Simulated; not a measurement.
Runs of the program on ZrO2. Symmetry: Pca2_1, No. 29, orthorhombic system. Conventional cell: a = 5.260 Å, b = 5.068 Å, c = 5.077 Å, α = 90.00°, β = 90.00°, γ = 90.00°. Zr (site symmetry 1) is surrounded by 7 O at 2.05 to 2.26 Å. O (site symmetry 1) has 4 Zr at 2.11 to 2.26 Å as nearest neighbours. Around O (site symmetry 1) lie 3 Zr at 2.05 to 2.15 Å. Measurements of this composition are mostly on another form, of space group No. 14.

```csv
task,level,U,cell,hubbard projectors,double counting,gap on the mesh (eV),pressure (GPa),largest force (eV/Å)
single point,PBE+U,Zr d U = 3 eV,as given,ortho-atomic (the default),fll (the default),4.43,9.9,0.22
single point,PBE+U,Zr d U = 4 eV,as given,ortho-atomic (the default),fll (the default),4.62,(a),0.23
single point,PBE,-,as given,-,-,3.88,6.2,0.24
relaxation of cell and atoms,PBE,-,relaxed,-,-,3.86,0.0,0.01
single point,PBE+U,Zr d U = 2 eV,as given,ortho-atomic (the default),fll (the default),(b),8.6,0.22
```

Alike in all rows: potentials or basis built-in PAW; no spin polarisation; k mesh 4 × 4 × 4; cutoff (eV) 420; smearing fermi-dirac 0.05 eV.

Fill in the values left out.

(a) 11.2; (b) 4.24.

Caveats: the plane-wave basis is chosen anew once the cell has moved, so the energies of steps on either side of that aren't comparable (some runs).

A k mesh can miss the band edges, and the runs leave out spin-orbit coupling on Zr.

Wall times with 12 atoms in the input: PBE single point, 5.5 s; PBE+U single point (3 runs), 7.4 to 9 s each; PBE cell relaxation, 60 s. They ran on 4 threads of Arm Neoverse V1. The times give a sense of scale, and aren't a controlled comparison. The hosts were shared, so the times are rough. The program was a development build.
